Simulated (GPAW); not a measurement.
The system is CuTe.

```
Te Cu
1.0
     3.15500    0.00000    0.00000
     0.00000    4.09200    0.00000
     0.00000    0.00000    6.95600
Te Cu
2 2
Cartesian
  1.5775 2.0460 5.4166
  0.0000 0.0000 1.5394
  1.5775 0.0000 3.8070
  0.0000 2.0460 3.1490
```

Base run:

| Item | Value |
| --- | --- |
| Program | GPAW 26.7.0 |
| Functional | PBEsol |
| Potentials or basis | PAW data sets generated in the run's folder for this functional |
| Cutoff | 450 eV |
| Basis | pw |
| k mesh | 7 × 5 × 3 |
| Occupations | fermi-dirac, width 0.05 eV |
| Spin | no spin polarisation |

Its results: band gap on the k mesh none (metal or under the smearing width); pressure -4.2 GPa; largest force 0.264 eV/Å.

**Question.** The run is repeated on the same cell with these changes: functional from PBEsol to LDA; potentials or basis from PAW data sets generated in the run's folder for this functional to the program's PAW data sets (release 1.2.1) made for this functional. What comes out?

**Answer.** Band gap on the k mesh none (metal or under the smearing width); pressure -6.7 GPa; largest force 0.543 eV/Å.

Caveats: with these Cu and Au data sets, volumes or pressures lay over 1.5 % or 2 GPa off other programs in two to four cells of ten; the cutoff is short for stress and forces, so pressures can be off by a GPa or more; this functional lacks dispersion, which binds the layers, so the pressure and a relaxed spacing across them are unreliable (some runs).

Not every run made on this cell is shown here.

Wall times with 4 atoms in the input: LDA single point, 20 s on one thread of Intel Xeon 6975P-C (Granite Rapids); PBEsol single point, 38 s on one thread of Arm Neoverse V1. The times give a sense of scale, and aren't a controlled comparison. The hosts were shared with other jobs, which can slow a run.
